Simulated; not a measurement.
## NaSr₄B₃N₆: gradients before and after relaxing the atoms

Start: a structure deposited in the COD, atoms as given.

```cif
data_NaSr4B3N6
_symmetry_space_group_name_H-M 'Im-3m'
_symmetry_Int_Tables_number 229
_cell_length_a 7.5680
_cell_length_b 7.5680
_cell_length_c 7.5680
_cell_angle_alpha 90.000
_cell_angle_beta 90.000
_cell_angle_gamma 90.000
loop_
_atom_site_label
_atom_site_type_symbol
_atom_site_symmetry_multiplicity
_atom_site_Wyckoff_symbol
_atom_site_fract_x
_atom_site_fract_y
_atom_site_fract_z
Na Na 2 a 0.0000 0.0000 0.0000
Sr Sr 8 c 0.2500 0.2500 0.2500
B B 6 b 0.5000 0.0000 0.0000
N N 12 e 0.3250 0.0000 0.0000
```

One atom of each set is listed; the run and its k-mesh use a cell of 14 atoms with edges of 6.55, 6.55, 6.55 Å.

The numbers come from a DFT calculation (PBE, plane waves and PAW (field gradients read without the response of the frozen cores, which leaves them typically 4 to 6 % off), scalar-relativistic, 420 eV cutoff, Γ-centred 5×5×5 k-points, Fermi–Dirac smearing 0.02 eV).

The largest force at the start is 1.4 eV/Å. Relaxing the ions at fixed cell moves them by 0.023 Å at most (atom 9, N) and 0.015 Å rms. End positions:

Na (0.0000, 0.0000, 0.0000)
Sr (0.2500, 0.2500, 0.2500)
B (0.5000, 0.0000, 0.0000)
N (0.3220, 0.0000, 0.0000)

```csv
site,moved (Å),first shell before,first shell after,V_zz before (10²¹ V/m²),η before
Sr,0.000,6 N at 2.74 Å,6 N at 2.73 Å,-6.10,0.00
B,0.000,"2 N at 1.32 Å, angle 180°","2 N at 1.35 Å, angle 180°",-3.42,0.00
N,0.023,1 B at 1.32 Å,1 B at 1.35 Å,-1.41,0.00
```

**Question.** What are V_zz and η after the relaxation?

**Answer.** 

```
site  V_zz after  η after  change of V_zz
  Sr       -6.38     0.00           -0.28
   B       -3.40     0.00           +0.02
   N       -1.08     0.00           +0.33
```

The largest change of V_zz is on N, from -1.41 to -1.08. In per cent, |V_zz| changes by +5 on Sr, -1 on B, -24 on N (all sites that start above 0.5). Sites without a gradient aren't listed.

Without spin–orbit coupling (the program notes it for Sr) the gradients can shift by some per cent, and by up to a factor of two, as the program warns.

Run times: of two timed runs behind this (inputs of 14 atoms), the shorter took 6.5 s of wall time and the longer 18 s, on one thread of Intel Xeon 6975P-C (Granite Rapids). Launch command: `dft run input.yaml --threads 1 --pin off --max-ram 3072MiB --backend cpu --events-out ev --progress --plain --runs-dir out`. The hosts were shared, and the program was a development build.
